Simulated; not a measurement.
Input and command of a calculation (plane waves; scalar-relativistic PAW potentials unless the input names others):

```yaml
crystal:
  lattice:
    - [3.7266140423, 0.0, 0.0]
    - [-1.8633070211, 5.4340663515, 0.0]
    - [0.0, 0.0, 26.0654381564]
  atoms:
    - { symbol: As, position: [0.8881117848, 0.7762235696, 0.3261023256] }
    - { symbol: As, position: [0.3881117848, 0.7762235696, 0.3900649399] }
    - { symbol: As, position: [0.6118882152, 0.2237764304, 0.4085529746] }
    - { symbol: As, position: [-0.1669764822, 0.0853148631, 0.4953926824] }
    - { symbol: As, position: [0.6374713026, 0.6205575988, 0.4761626594] }
    - { symbol: As, position: [0.1532125482, 0.6317942938, 0.5399177554] }
    - { symbol: C, position: [0.333854161, -0.0063075394, 0.533459372] }
    - { symbol: H, position: [0.3502700497, 0.0928557207, 0.5701613019] }
kpoints:
  mp_grid: { grid: [8, 6, 1] }
hamiltonian:
  xc: pbesol
  pseudopotentials: { kind: paw, source: jth }
scf:
  occupations: { method: tetrahedron_uncorrected }
  algorithm: density_mixing
output:
  forces: true
  eigenvalues: true
efield:
  axis: 3
  dipole_correction: true
  ramp_width: 0.04
```

```bash
dft run input.yaml --threads 1 --pin off --max-ram 2560MiB --backend cpu --events-out ev --progress --plain --runs-dir out
```

Abridged log:
```
Error: inconsistent input (hamiltonian.pseudopotentials.source, hamiltonian.xc, hamiltonian.pseudopotentials.xc_functional): this build's library has no table of `source: jth` for `kind: paw` and the PBEsol files: it has one for `kind: paw` and the PBE files, or for `kind: paw` and the LDA files. Leave `source` out
```

Apart from outputs, empty bands and the relaxation, which only the reference makes, the input differs from a reference run on usual settings in scf.algorithm: not typed → "density_mixing"; hamiltonian.pseudopotentials: not typed → {"kind": "paw", "source": "jth"}; scf.occupations.width: 0.1 → not typed; scf.occupations.method: "gaussian" → "tetrahedron_uncorrected"; basis.ecutwfc: 420 → not typed. The reference, at the same geometry, ended its own course with largest force 1.090 eV/Å (on an atom or along a direction that it held fixed), no gap on the mesh. The program refused this input.